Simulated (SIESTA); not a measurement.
**InF3: band structure with LDA**

InF3:

```xyz
8
Lattice="2.6021 1.5023 4.9075 -2.6021 1.5023 4.9075 0.0000 -3.0047 4.9075" Properties=species:S:1:pos:R:3 pbc="T T T"
In    0.0000    0.0000    7.3613
In    0.0000    0.0000    0.0000
F    -0.7583    1.5023    8.5881
F    -1.6802    0.0945    6.1344
F     0.9219    1.4079    6.1344
F     0.7583   -1.5023    6.1344
F    -0.9219   -1.4079    8.5881
F     1.6802   -0.0945    8.5881
```

The cell comes from a database or a generator and needn't be the stable form of this composition.

```
Program             : SIESTA 5.4.2
Task                : band structure
Functional          : LDA
Potentials or basis : PseudoDojo 0.4 standard (LDA files)
Basis               : DZP (energy shift 0.003 Ry; two zetas on semicore shells)
Grid cutoff         : 800 Ry
Energy shift        : 0.003 Ry
k mesh              : 6 × 6 × 6
Occupations         : fermi-dirac, width 0.05 eV
Spin                : no spin polarisation
```

- Pressure: -2.1 GPa
- Largest force: 0.012 eV/Å
- Band gap on the k mesh: 3.88 eV, indirect (least direct gap 3.90 eV)
- Band gap along the path: 3.88 eV, indirect (least direct gap 3.90 eV)

Forces in eV/Å, atoms in the order of the input:
```
In   0.000  0.000  0.000
In   0.000  0.000  0.000
F   -0.012  0.000  0.000
F   -0.006 -0.010  0.000
F   -0.006  0.010  0.000
F    0.012  0.000  0.000
F    0.006 -0.010  0.000
F    0.006  0.010  0.000
```

Stress tensor (GPa, compression positive):
```
-1.98  0.00  0.00
 0.00 -1.98  0.00
 0.00  0.00 -2.34
```

Levels at the corners of the path, in eV from the valence-band top:
```tsv
point	band 30	band 31	band 32	band 33	band 34	band 35	band 36	band 37	band 38	band 39
Γ	-0.26	-0.14	-0.14	-0.02	-0.02	3.88	9.28	10.43	11.45	11.45
L	-0.46	-0.23	-0.23	-0.10	-0.10	6.48	6.48	11.06	11.06	11.90
B1	-0.33	-0.18	-0.18	-0.08	-0.08	6.96	6.96	9.99	9.99	12.07
B	-0.33	-0.18	-0.18	-0.08	-0.08	6.96	6.96	9.99	9.99	12.07
Z	-0.60	-0.10	-0.10	-0.10	-0.10	6.32	6.32	11.87	11.87	12.36
Γ	-0.26	-0.14	-0.14	-0.02	-0.02	3.88	9.28	10.43	11.45	11.45
X	-0.30	-0.22	-0.18	-0.11	-0.03	6.72	7.11	9.86	10.61	11.06
Q	-0.30	-0.22	-0.18	-0.11	-0.03	6.72	7.11	9.86	10.61	11.06
F	-0.33	-0.22	-0.20	-0.20	0.00	6.39	7.97	9.54	10.43	10.71
P1	-0.27	-0.25	-0.20	-0.15	-0.06	6.64	7.29	9.76	10.65	11.05
Z	-0.60	-0.10	-0.10	-0.10	-0.10	6.32	6.32	11.87	11.87	12.36
L	-0.46	-0.23	-0.23	-0.10	-0.10	6.48	6.48	11.06	11.06	11.90
P	-0.27	-0.25	-0.20	-0.15	-0.06	6.64	7.29	9.76	10.65	11.05
```

Run time: 2.7 min on 1 thread of Arm Neoverse V2 (shared host), peak memory 0.71 GiB.

Caveat: spin-orbit coupling is left out, which moves the levels of the heavy elements; the basis of atomic orbitals isn't converged, which shifts pressures, moduli and gaps.
